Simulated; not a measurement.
Crystal: Cu3N.

```
Cu N
1.0
     3.80700    0.00000    0.00000
     0.00000    3.80700    0.00000
     0.00000    0.00000    3.80700
Cu N
3 1
Cartesian
  0.0000 0.0000 1.9035
  0.0000 1.9035 0.0000
  1.9035 0.0000 0.0000
  0.0000 0.0000 0.0000
```

Base run:

| Quantity | Value |
| --- | --- |
| Program | unnamed code |
| Functional | r2SCANh |
| Potentials or basis | built-in PAW |
| Cutoff | 500 eV (not typed: the program's choice for these potentials) |
| k mesh | 4 × 4 × 4 |
| Occupations | fermi-dirac, width 0.05 eV |
| Spin | no spin polarisation |

Its results: band gap on the k mesh 0.83 eV, indirect (least direct gap 1.49 eV); pressure -1.0 GPa.

Problem. After a change of settings the same cell gave: band gap on the k mesh 0.94 eV, indirect (least direct gap 1.66 eV); pressure 1.6 GPa. Which change was it?
A. functional from r2SCANh to HSE06; cutoff from 500 eV (not typed: the program's choice for these potentials) to 420 eV (not typed: the program's choice for these potentials)
B. functional from r2SCANh to HF; cutoff from 500 eV (not typed: the program's choice for these potentials) to 420 eV (not typed: the program's choice for these potentials)
C. functional from r2SCANh to PBEsol0; cutoff from 500 eV (not typed: the program's choice for these potentials) to 420 eV (not typed: the program's choice for these potentials)
D. functional from r2SCANh to HSEsol; cutoff from 500 eV (not typed: the program's choice for these potentials) to 420 eV (not typed: the program's choice for these potentials)

Solution. A.

Caveats: the PAW data sets come from PBE, with cores solved anew for the run's functional, which leaves a small shift of forces and pressure; the thresholds are loose for stress.

Wall-clock times with 4 atoms in the input: HF band structure, 6.7 min; HSE06 band structure, 7.8 min; HSEsol band structure, 9 min; r2SCANh band structure, 9.4 min; PBEsol0 band structure, 10 min. They ran on 2 threads of Intel Xeon at 2.5 GHz (Skylake/Cascade Lake). Launch command: `dft run input.yaml --threads 2 --pin off --max-ram 5632MiB --backend cpu --events-out ev --progress --plain --runs-dir out`. Each time covers all that its run computed. The hosts were shared with other jobs. The program was a development build.
